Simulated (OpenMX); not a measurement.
# BaCd2P2 (P-3m1) in OpenMX: equation of state

Aim: energy against volume of BaCd2P2 in PBE, for its equilibrium volume and stiffness.

All numbers are computed with OpenMX 3.8.5; they aren't measurements. Logs are shortened: lines on timing, memory, paths and dates and some standing lists are left out, and cuts for length are marked.

**1. The crystal as given**

It takes space group P-3m1 (No. 164, trigonal). The conventional cell has a = 4.437 Å, b = 4.437 Å, c = 7.615 Å, α = 90.00°, β = 90.00°, γ = 120.00°. Around Ba (site symmetry -3m) lie 6 P at 3.28 Å. Around Cd (site symmetry 3m) lie 4 P at 2.68 to 2.76 Å. P (site symmetry 3m) is surrounded by 4 Cd at 2.68 to 2.76 Å.

The cell comes from a database or a generator and needn't be the stable form of this composition.

**2. Single point, PBE, 25.45 Å³/atom (volume scaled by 0.98)**

Contents of BaCd2P2.dat:

```
System.CurrrentDirectory             ./
System.Name                          BaCd2P2
DATA.PATH                            ./DFT_DATA13
level.of.stdout                      1
level.of.fileout                     0
Species.Number                       3
<Definition.of.Atomic.Species
  Ba  Ba10.0-s3p2d2          Ba_PBE13
  Cd  Cd7.0-s3p2d2           Cd_PBE13
  P   P7.0-s2p2d1f1          P_PBE13
Definition.of.Atomic.Species>

Atoms.Number                         5
Atoms.SpeciesAndCoordinates.Unit     FRAC
<Atoms.SpeciesAndCoordinates
    1  Ba    0.0000000000    0.0000000000    0.0000000000   5.000  5.000
    2  Cd    0.3333333333    0.6666666667    0.6303119600   6.000  6.000
    3  Cd    0.6666666667    0.3333333333    0.3696880400   6.000  6.000
    4  P     0.3333333333    0.6666666667    0.2684285500   2.500  2.500
    5  P     0.6666666667    0.3333333333    0.7315714500   2.500  2.500
Atoms.SpeciesAndCoordinates>

Atoms.UnitVectors.Unit               Ang
<Atoms.UnitVectors
     4.4074199323    0.0000000000    0.0000000000
    -2.2037099662    3.8169376266    0.0000000000
     0.0000000000    0.0000000000    7.5637448555
Atoms.UnitVectors>

scf.XcType                           GGA-PBE
scf.SpinPolarization                 off
scf.ElectronicTemperature            580.226
scf.maxIter                          100
scf.EigenvalueSolver                 band
scf.Kgrid                            7 7 5
scf.Mixing.Type                      rmm-diisk
scf.Init.Mixing.Weight               0.05
scf.Min.Mixing.Weight                0.001
scf.Max.Mixing.Weight                0.3
scf.Mixing.History                   25
scf.Mixing.StartPulay                8
scf.criterion                        1.0e-8
MD.Type                              nomd
scf.Ngrid                            50 50 100
scf.energycutoff                     500.0
```

Potentials or basis: OpenMX 2013 PBE set, Ba10.0-s3p2d2, Cd7.0-s3p2d2, P7.0-s2p2d1f1, fixed grid of 50 × 50 × 100 points.

The run is started by

```
$ openmx BaCd2P2.dat -nt 1 > BaCd2P2.std
```

BaCd2P2.out:

```text
Required cutoff energy (Ryd) for 3D-grids = 477.2001
      Used cutoff energy (Ryd) for 3D-grids = 474.2550, 474.2550, 483.0903
  Num. of grids of a-, b-, and c-axes = 50, 50, 100

  Num.Grid1.    50
  Num.Grid2.    50
  Num.Grid3.   100

  Cell_Volume =    858.683014746887 (Bohr^3)
  GridVol     =      0.003434732059 (Bohr^3)
  Cell vectors (bohr) of the grid cell (gtv)
    gtv_a =  0.166576319773,  0.000000000000,  0.000000000000
    gtv_b = -0.083288159888,  0.144259324595,  0.000000000000
    gtv_c =  0.000000000000,  0.000000000000,  0.142934052244
    |gtv_a| =  0.166576319773
    |gtv_b| =  0.166576319777
    |gtv_c| =  0.142934052244

***********************************************************

***********************************************************
                  SCF history at MD= 1
***********************************************************

   SCF=   1  NormRD=  1.000000000000  Uele= -20.995284104537
   SCF=   2  NormRD=  1.830111940539  Uele= -21.153082844861
   SCF=   3  NormRD=  1.789795493204  Uele= -21.172786411298
   SCF=   4  NormRD=  0.929954838668  Uele= -21.621325738873
   SCF=   5  NormRD=  0.510795399601  Uele= -21.841468091801
   SCF=   6  NormRD=  0.332970497960  Uele= -21.919686553653
   SCF=   7  NormRD=  0.234758305662  Uele= -21.946300243660
   SCF=   8  NormRD=  0.169857298020  Uele= -21.954178085689
   SCF=   9  NormRD=  0.034865675489  Uele= -21.935105058192
   SCF=  10  NormRD=  0.021476070894  Uele= -21.951513220788
   SCF=  11  NormRD=  0.005241520967  Uele= -21.944019276484
   SCF=  12  NormRD=  0.000745510732  Uele= -21.943631244148
   SCF=  13  NormRD=  0.000071192545  Uele= -21.943476071278
   SCF=  14  NormRD=  0.000022085215  Uele= -21.943413801220
   SCF=  15  NormRD=  0.000003870390  Uele= -21.943425725100
   SCF=  16  NormRD=  0.000000795433  Uele= -21.943423487661
   SCF=  17  NormRD=  0.000000077510  Uele= -21.943423644238
   SCF=  18  NormRD=  0.000000008143  Uele= -21.943423632957
   SCF=  19  NormRD=  0.000000001797  Uele= -21.943423635863

***********************************************************
        Total energy (Hartree) at MD = 1
***********************************************************

  Uele.        -21.943423635863

  Ukin.         89.709581906880
  UH0.       -1655.760370094872
  UH1.           0.037314480823
  Una.         -78.433975144426
  Unl.          -1.857502549465
  Uxc0.        -20.196528711779
  Uxc1.        -20.196528711779
  Ucore.      1539.295229730922
  Uhub.          0.000000000000
  Ucs.           0.000000000000
  Uzs.           0.000000000000
  Uzo.           0.000000000000
  Uef.           0.000000000000
  UvdW           0.000000000000
  Utot.       -147.402779093696

  Note:
[... 19 lines left out ...]
  (see also PRB 72, 045121(2005) for the energy contributions)

  Chemical potential (Hartree)      -0.178355735352

***********************************************************
           Eigenvalues (Hartree) of SCF KS-eq.
***********************************************************

   Chemical Potential (Hatree) =  -0.17835573535194
   Number of States            =  43.99999999999992
   Eigenvalues
              Up-spin           Down-spin

   kloop=0
   k1=  -0.42857 k2=  -0.42857 k3=  -0.40000

    1   -1.20015658725032  -1.20015658725032
    2   -0.67948045376605  -0.67948045376605
    3   -0.66619760527251  -0.66619760527251
    4   -0.66558321334606  -0.66558321334606
    5   -0.56786211621908  -0.56786211621908
    6   -0.56066279761249  -0.56066279761249
[... 20 lines left out ...]
   27   -0.01622960301949  -0.01622960301949
   28   -0.00504966498825  -0.00504966498825
   [... 69 higher levels ...]
[... 4 lines left out ...]
    1   -1.20015934504798  -1.20015934504798
    2   -0.67966081110967  -0.67966081110967
    3   -0.66618278665233  -0.66618278665233
    4   -0.66560444232903  -0.66560444232903
    5   -0.56733913159421  -0.56733913159421
    6   -0.56011587381561  -0.56011587381561
[... 20 lines left out ...]
   27   -0.02329285745275  -0.02329285745275
   28   -0.00769242087654  -0.00769242087654
   [... 69 higher levels ...]

   [... 120 further k-points ...]

   kloop=122
   k1=   0.00000 k2=  -0.00000 k3=   0.00000

    1   -1.20162483962799  -1.20162483962799
    2   -0.67699104405567  -0.67699104405567
    3   -0.65820314247544  -0.65820314247544
    4   -0.65818537926466  -0.65818537926466
    5   -0.58285521903334  -0.58285521903334
    6   -0.56007944972238  -0.56007944972238
[... 20 lines left out ...]
   27   -0.09008592216190  -0.09008592216190
   28   -0.06558430514133  -0.06558430514133
   [... 69 higher levels ...]

***********************************************************
                   Mulliken populations
***********************************************************

  Total spin moment (muB)   0.000000000

                    Up spin      Down spin     Sum           Diff
      1   Ba      4.867738378  4.867738378   9.735476755   0.000000000
      2   Cd      5.950686645  5.950686645  11.901373290   0.000000000
      3   Cd      5.950686645  5.950686645  11.901373290   0.000000000
      4    P      2.615444166  2.615444166   5.230888332   0.000000000
      5    P      2.615444166  2.615444166   5.230888332   0.000000000

 Sum of MulP: up   =    22.00000 down          =    22.00000
              total=    44.00000 ideal(neutral)=    44.00000

  Decomposed Mulliken populations

    1   Ba          Up spin      Down spin     Sum           Diff
            multiple
  s           0    1.002761472  1.002761472   2.005522944   0.000000000
   sum over m      1.002761472  1.002761472   2.005522944   0.000000000
  s           1    0.174576322  0.174576322   0.349152645   0.000000000
   sum over m      0.174576322  0.174576322   0.349152645   0.000000000
  s           2    0.004523253  0.004523253   0.009046505   0.000000000
   sum over m      0.004523253  0.004523253   0.009046505   0.000000000
   sum over m+mul  1.181861047  1.181861047   2.363722094   0.000000000
  px          0    0.994655965  0.994655965   1.989311930   0.000000000
  py          0    0.994593538  0.994593538   1.989187076   0.000000000
  pz          0    0.991425352  0.991425352   1.982850705   0.000000000
   sum over m      2.980674856  2.980674856   5.961349711   0.000000000
  px          1    0.069521701  0.069521701   0.139043403   0.000000000
  py          1    0.069472084  0.069472084   0.138944167   0.000000000
  pz          1    0.095354855  0.095354855   0.190709711   0.000000000
   sum over m      0.234348640  0.234348640   0.468697281   0.000000000
   sum over m+mul  3.215023496  3.215023496   6.430046992   0.000000000
  d3z^2-r^2   0    0.078493042  0.078493042   0.156986084   0.000000000
  dx^2-y^2    0    0.103775058  0.103775058   0.207550117   0.000000000
  dxy         0    0.103866239  0.103866239   0.207732478   0.000000000
  dxz         0    0.122565358  0.122565358   0.245130716   0.000000000
  dyz         0    0.122562315  0.122562315   0.245124630   0.000000000
   sum over m      0.531262013  0.531262013   1.062524025   0.000000000
  d3z^2-r^2   1    0.001831990  0.001831990   0.003663980   0.000000000
  dx^2-y^2    1   -0.009955087 -0.009955087  -0.019910175   0.000000000
  dxy         1   -0.009940929 -0.009940929  -0.019881858   0.000000000
  dxz         1   -0.021163742 -0.021163742  -0.042327483   0.000000000
  dyz         1   -0.021180410 -0.021180410  -0.042360819   0.000000000
   sum over m     -0.060408178 -0.060408178  -0.120816356   0.000000000
   sum over m+mul  0.470853835  0.470853835   0.941707670   0.000000000
[... 65 lines left out ...]
    4    P          Up spin      Down spin     Sum           Diff
            multiple
  s           0    0.832044051  0.832044051   1.664088103   0.000000000
   sum over m      0.832044051  0.832044051   1.664088103   0.000000000
  s           1    0.000238102  0.000238102   0.000476205   0.000000000
   sum over m      0.000238102  0.000238102   0.000476205   0.000000000
   sum over m+mul  0.832282154  0.832282154   1.664564307   0.000000000
  px          0    0.571468911  0.571468911   1.142937822   0.000000000
  py          0    0.571451320  0.571451320   1.142902641   0.000000000
  pz          0    0.583860387  0.583860387   1.167720774   0.000000000
   sum over m      1.726780618  1.726780618   3.453561237   0.000000000
  px          1   -0.010540284 -0.010540284  -0.021080569   0.000000000
  py          1   -0.010526571 -0.010526571  -0.021053142   0.000000000
  pz          1   -0.007520414 -0.007520414  -0.015040828   0.000000000
   sum over m     -0.028587269 -0.028587269  -0.057174538   0.000000000
   sum over m+mul  1.698193349  1.698193349   3.396386698   0.000000000
  d3z^2-r^2   0    0.011060787  0.011060787   0.022121574   0.000000000
  dx^2-y^2    0    0.012265993  0.012265993   0.024531987   0.000000000
  dxy         0    0.012265989  0.012265989   0.024531979   0.000000000
  dxz         0    0.010225769  0.010225769   0.020451538   0.000000000
  dyz         0    0.010223112  0.010223112   0.020446224   0.000000000
   sum over m      0.056041651  0.056041651   0.112083302   0.000000000
   sum over m+mul  0.056041651  0.056041651   0.112083302   0.000000000
  f5z^2-3r^2  0    0.002772195  0.002772195   0.005544391   0.000000000
  f5xz^2-xr^2 0    0.003860072  0.003860072   0.007720145   0.000000000
  f5yz^2-yr^2 0    0.003858654  0.003858654   0.007717309   0.000000000
  fzx^2-zy^2  0    0.005246427  0.005246427   0.010492855   0.000000000
  fxyz        0    0.005245233  0.005245233   0.010490466   0.000000000
  fx^3-3*xy^2 0    0.006716653  0.006716653   0.013433305   0.000000000
  f3yx^2-y^3  0    0.001227777  0.001227777   0.002455553   0.000000000
   sum over m      0.028927012  0.028927012   0.057854024   0.000000000
   sum over m+mul  0.028927012  0.028927012   0.057854024   0.000000000

    5    P          Up spin      Down spin     Sum           Diff
            multiple
  s           0    0.832044051  0.832044051   1.664088103   0.000000000
   sum over m      0.832044051  0.832044051   1.664088103   0.000000000
  s           1    0.000238102  0.000238102   0.000476205   0.000000000
   sum over m      0.000238102  0.000238102   0.000476205   0.000000000
   sum over m+mul  0.832282154  0.832282154   1.664564307   0.000000000
  px          0    0.571468911  0.571468911   1.142937822   0.000000000
  py          0    0.571451320  0.571451320   1.142902641   0.000000000
  pz          0    0.583860387  0.583860387   1.167720774   0.000000000
   sum over m      1.726780618  1.726780618   3.453561237   0.000000000
  px          1   -0.010540284 -0.010540284  -0.021080569   0.000000000
  py          1   -0.010526571 -0.010526571  -0.021053142   0.000000000
  pz          1   -0.007520414 -0.007520414  -0.015040828   0.000000000
   sum over m     -0.028587269 -0.028587269  -0.057174538   0.000000000
   sum over m+mul  1.698193349  1.698193349   3.396386698   0.000000000
  d3z^2-r^2   0    0.011060787  0.011060787   0.022121574   0.000000000
  dx^2-y^2    0    0.012265993  0.012265993   0.024531987   0.000000000
  dxy         0    0.012265989  0.012265989   0.024531979   0.000000000
  dxz         0    0.010225769  0.010225769   0.020451538   0.000000000
  dyz         0    0.010223112  0.010223112   0.020446224   0.000000000
   sum over m      0.056041651  0.056041651   0.112083302   0.000000000
   sum over m+mul  0.056041651  0.056041651   0.112083302   0.000000000
  f5z^2-3r^2  0    0.002772195  0.002772195   0.005544391   0.000000000
  f5xz^2-xr^2 0    0.003860072  0.003860072   0.007720145   0.000000000
  f5yz^2-yr^2 0    0.003858654  0.003858654   0.007717309   0.000000000
  fzx^2-zy^2  0    0.005246427  0.005246427   0.010492855   0.000000000
  fxyz        0    0.005245233  0.005245233   0.010490466   0.000000000
  fx^3-3*xy^2 0    0.006716653  0.006716653   0.013433305   0.000000000
  f3yx^2-y^3  0    0.001227777  0.001227777   0.002455553   0.000000000
   sum over m      0.028927012  0.028927012   0.057854024   0.000000000
   sum over m+mul  0.028927012  0.028927012   0.057854024   0.000000000

***********************************************************
       xyz-coordinates (Ang) and forces (Hartree/Bohr)
***********************************************************

<coordinates.forces
  5
    1    Ba     0.00000   0.00000   0.00000   0.000000000010 -0.000000000000 -0.000000000002
    2    Cd    -0.00000   2.54463   4.76752  -0.000124930167  0.000299376337  0.001116745894
    3    Cd     2.20371   1.27231   2.79623   0.000124930311 -0.000299376337 -0.001116745892
    4     P    -0.00000   2.54463   2.03033  -0.000090714143  0.000070629147 -0.003794044423
    5     P     2.20371   1.27231   5.53342   0.000090713990 -0.000070629147  0.003794044423
coordinates.forces>

***********************************************************
       Fractional coordinates of the final structure
***********************************************************

     1     Ba     0.00000000000000   0.00000000000000   0.00000000000000
     2     Cd     0.33333333330000   0.66666666670000   0.63031196000000
     3     Cd     0.66666666670000   0.33333333330000   0.36968804000000
     4      P     0.33333333330000   0.66666666670000   0.26842855000000
     5      P     0.66666666670000   0.33333333330000   0.73157145000000
```

It took 4.1 min on 1 thread of Arm Neoverse V2, shared host; peak memory 2.3 GiB.

What came out:

| Property | Result |
| --- | --- |
| Free energy | -4011.0340 eV |
| Largest force | 0.195 eV/Å |
| Band gap on the k mesh | 0.76 eV, indirect (least direct gap 0.83 eV) |
| Mulliken charges | Ba +0.26; Cd +0.10; P -0.23 e |

Caveat: Mulliken charges move with the basis; spin-orbit coupling is left out, which moves the levels of the heavy elements; an odd mesh through Γ misses points on the zone boundary, where band edges often lie; the basis of atomic orbitals isn't converged, which shifts pressures, moduli and gaps.

**3. Single point, PBE, 26.49 Å³/atom (volume scaled by 1.02)**

Edit BaCd2P2.dat of step 2 so:

```diff
@@ -24,5 +24,5 @@
 <Atoms.UnitVectors
-     4.4074199323    0.0000000000    0.0000000000
-    -2.2037099662    3.8169376266    0.0000000000
-     0.0000000000    0.0000000000    7.5637448555
+     4.4665869916    0.0000000000    0.0000000000
+    -2.2332934958    3.8681778030    0.0000000000
+     0.0000000000    0.0000000000    7.6652837484
 Atoms.UnitVectors>
```

Potentials or basis: OpenMX 2013 PBE set, Ba10.0-s3p2d2, Cd7.0-s3p2d2, P7.0-s2p2d1f1, fixed grid of 50 × 50 × 100 points.

The run is started by

```
$ openmx BaCd2P2.dat -nt 1 > BaCd2P2.std
```

Run time: 3.8 min. Hardware: 1 thread of Arm Neoverse V2, shared host; peak memory 2.3 GiB.

The run converged. Its results:

| Quantity | Value |
| --- | --- |
| Free energy | -4011.0523 eV |
| Largest force | 0.076 eV/Å |
| Band gap on the k mesh | 0.69 eV, indirect (least direct gap 0.70 eV) |
| Mulliken charges | Ba +0.19; Cd +0.12; P -0.21 e |

Caveat: Mulliken charges move with the basis; spin-orbit coupling is left out, which moves the levels of the heavy elements; an odd mesh through Γ misses points on the zone boundary, where band edges often lie; the basis of atomic orbitals isn't converged, which shifts pressures, moduli and gaps.

**4. Single point, PBE, 24.93 Å³/atom (volume scaled by 0.96)**

Edit BaCd2P2.dat of step 3 so:

```diff
@@ -24,5 +24,5 @@
 <Atoms.UnitVectors
-     4.4665869916    0.0000000000    0.0000000000
-    -2.2332934958    3.8681778030    0.0000000000
-     0.0000000000    0.0000000000    7.6652837484
+     4.3772311771    0.0000000000    0.0000000000
+    -2.1886155886    3.7907933977    0.0000000000
+     0.0000000000    0.0000000000    7.5119367580
 Atoms.UnitVectors>
```

The run is started by

```
$ openmx BaCd2P2.dat -nt 1 > BaCd2P2.std
```

Wall time 4 min (1 thread of Arm Neoverse V2, shared host); peak memory 2.4 GiB.

It converged, with:

- Free energy: -4010.9953 eV
- Largest force: 0.264 eV/Å
- Band gap on the k mesh: 0.80 eV, indirect (least direct gap 0.90 eV)
- Mulliken charges: Ba +0.31; Cd +0.09; P -0.24 e

Caveat: Mulliken charges move with the basis; spin-orbit coupling is left out, which moves the levels of the heavy elements; an odd mesh through Γ misses points on the zone boundary, where band edges often lie; the basis of atomic orbitals isn't converged, which shifts pressures, moduli and gaps.

**5. Single point, PBE, 27.01 Å³/atom (volume scaled by 1.04)**

Edit BaCd2P2.dat of step 4 so:

```diff
@@ -24,5 +24,5 @@
 <Atoms.UnitVectors
-     4.3772311771    0.0000000000    0.0000000000
-    -2.1886155886    3.7907933977    0.0000000000
-     0.0000000000    0.0000000000    7.5119367580
+     4.4955916159    0.0000000000    0.0000000000
+    -2.2477958080    3.8932965445    0.0000000000
+     0.0000000000    0.0000000000    7.7150597129
 Atoms.UnitVectors>
```

The run is started by

```
$ openmx BaCd2P2.dat -nt 1 > BaCd2P2.std
```

Wall time 3.7 min (1 thread of Arm Neoverse V2, shared host); peak memory 2.2 GiB.

It converged, with:

* Free energy: -4011.0361 eV
* Largest force: 0.024 eV/Å
* Band gap on the k mesh: 0.64 eV, direct
* Mulliken charges: Ba +0.16; Cd +0.13; P -0.21 e

Caveat: Mulliken charges move with the basis; spin-orbit coupling is left out, which moves the levels of the heavy elements; an odd mesh through Γ misses points on the zone boundary, where band edges often lie; the basis of atomic orbitals isn't converged, which shifts pressures, moduli and gaps.

(Part 1 of 2 ends here.)
